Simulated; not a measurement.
Input and command of a plane-wave DFT calculation:

```yaml
crystal:
  lattice:
    - [2.7796830098, 0.0, -0.0416952451]
    - [0.0, 2.7796830098, 0.0]
    - [-0.1140443568, 0.0, 7.6029571177]
  atoms:
    - { symbol: Al, position: [0.0, 0.0, 0.5] }
    - { symbol: Al, position: [0.5, 0.5, 0.2206884206] }
    - { symbol: Al, position: [0.5, 0.5, 0.7793115794] }
    - { symbol: Cu, position: [0.0, 0.0, 0.0] }
basis:
  ecutwfc: 420
kpoints:
  mp_grid: { grid: [18, 18, 6] }
hamiltonian:
  xc: pbesol
scf:
  occupations: { method: gaussian, width: 0.15 }
output:
  forces: true
  stress: true
  eigenvalues: true
```

```bash
dft run input.yaml --threads 1 --pin off --max-ram 2560MiB --backend cpu --events-out ev --progress --plain --runs-dir out
```

Processor: Arm Neoverse N1, 1 thread, on a host shared with other jobs.

**Question.** Estimate time, memory and problem size.

**Answer.** About 59 s on 1 thread of Arm Neoverse N1, on a shared host, peak memory 0.69 GiB. It solves 18 bands at 560 k points (the mesh reduced by symmetry) with about 1173 plane waves, in 7 SCF iterations.
